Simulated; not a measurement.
**Field gradients of AlN with Ni replacing Al from run to run**

Cell of run 1: a supercell of AlN (wurtzite type, P6_3mc) built from an entry of the Crystallography Open Database (COD), with the ions relaxed around the defect (PBE).

```
Ni Al N
1.0
     9.33900    0.00000    0.00000
    -3.11300    5.39187    0.00000
     0.00000    0.00000    9.96200
Ni Al N
1 23 24
Direct
  0.10893 0.33960 0.99852
  0.11142 0.33385 0.49792
  0.11271 0.83700 0.99950
  0.11179 0.83375 0.49948
  0.44145 0.33181 0.99951
  0.44455 0.33298 0.49979
  0.44602 0.83605 0.99930
  0.44519 0.83401 0.49964
  0.77907 0.33229 0.99965
  0.77807 0.33313 0.49973
  0.77741 0.83108 0.99965
  0.77789 0.83243 0.49944
  0.22165 0.16755 0.24859
  0.22180 0.16687 0.75127
  0.22266 0.66627 0.24833
  0.22326 0.66841 0.75132
  0.55615 0.16746 0.24906
  0.55601 0.16723 0.75149
  0.55529 0.66602 0.24914
  0.55604 0.66643 0.75076
  0.88985 0.16618 0.24864
  0.88865 0.16513 0.75090
  0.88994 0.66671 0.24908
  0.88961 0.66618 0.75018
  0.11115 0.33386 0.20116
  0.11117 0.33432 0.68948
  0.11158 0.83386 0.19133
  0.11070 0.83313 0.68915
  0.44462 0.33311 0.19127
  0.44501 0.33357 0.68991
  0.44603 0.83496 0.19113
  0.44632 0.83447 0.68980
  0.77819 0.33335 0.19128
  0.77788 0.33340 0.68981
  0.77730 0.83122 0.19131
  0.77784 0.83113 0.68944
  0.22313 0.16633 0.44104
  0.22555 0.16158 0.93828
  0.22369 0.66902 0.44090
  0.23188 0.68989 0.93806
  0.55616 0.16729 0.44021
  0.55797 0.17178 0.94164
  0.55563 0.66623 0.44023
  0.55443 0.66397 0.94107
  0.88764 0.16504 0.44109
  0.87371 0.15119 0.93768
  0.88931 0.66628 0.44007
  0.88939 0.66547 0.94075
```

Sites (sets of like atoms) are named by element and the number of their first atom in this list.

All runs are DFT with the program (plane waves and PAW, scalar-relativistic unless spin–orbit coupling is named, Γ-centred meshes, Fermi–Dirac smearing where given) in this cell, at cell charge -1. Start moments of run 1 as typed (μB): 2 on each Ni, none on the rest.

Run 1: PBE, with a start moment, atoms relaxed; 420 eV, 3×4×2 k-points, smearing 0.01 eV.
Run 2: r2SCAN, with a start moment, at the relaxed atoms; 500 eV, 3×4×2 k-points, smearing 0.01 eV.
Run 3: PBE+U, with a start moment, at the relaxed atoms; 420 eV, 3×4×2 k-points, smearing 0.01 eV (U = 6.0 eV on Ni d).

(1) What does each run give, and what moves the gradients most?

Results:

(1) 

```json
{"run": "1", "Ni V_zz (η)": "9.71 (0.20)", "N25 V_zz (η)": "1.76 (0.11)", "N38 V_zz (η)": "1.79 (0.52)", "N40 V_zz (η)": "0.80 (0.72)", "N46 V_zz (η)": "0.95 (0.69)", "absolute moment (μB)": "2.1"}
{"run": "2", "Ni V_zz (η)": "7.54 (0.11)", "N25 V_zz (η)": "1.26 (0.09)", "N38 V_zz (η)": "1.30 (0.63)", "N40 V_zz (η)": "0.66 (0.80)", "N46 V_zz (η)": "0.62 (0.94)", "absolute moment (μB)": "2.1"}
{"run": "3", "Ni V_zz (η)": "8.89 (0.15)", "N25 V_zz (η)": "0.70 (0.08)", "N38 V_zz (η)": "-0.73 (0.98)", "N40 V_zz (η)": "0.47 (0.71)", "N46 V_zz (η)": "-0.41 (0.97)", "absolute moment (μB)": "2.1"}
```

V_zz in 10²¹ V/m²; 5 of the 48 sets of like atoms are followed. Against run 1, the gradient tensors on these sites move by at most 2.29 in run 2 (Ni), 2.08 in run 3 (Ni). Taken one at a time, the functional (r2SCAN with its higher cutoff) moves the tensors on these sites by up to 2.29 (largest principal value of the change, on Ni), the Hubbard term by 2.08 (Ni). On some sites the largest principal value moves to another axis from run to run, and the sign of V_zz can flip with it. On Ni V_xx and V_yy change places between runs (or their axes turn by over 50°), so η hides a larger change.

The defect repeats with the cell of 48 atoms, so it feels its images: sites between two images don't show the values beside a lone defect, and zeros or small values of η there can come from the images' arrangement. N carries a gradient in the pure host already, so the values there aren't the defect's effect alone. The centre was started off its lattice site, so that it could distort. A uniform background compensates the cell's charge. With these PAW files V_zz is typically within 2 to 3 % of all-electron values, but misses above 10 % occur on Ni. In run 2 the program didn't check the stability of the electronic state in full, so a lower one may lie near. In run 1 the gap is small for the k-mesh or the smearing, and small gradients can still move by 0.1 × 10²¹ V/m² or more.

Time and hardware: 3 timed runs behind this (inputs of 48 atoms) needed 3.3 to 5.4 min of wall time each, on 4 threads of Intel Xeon 6975P-C (Granite Rapids). Launch command: `dft run input.yaml --threads 4 --pin off --max-ram 10240MiB --backend cpu --events-out ev --progress --plain --runs-dir out`. The machines were shared, and the program was a development build.
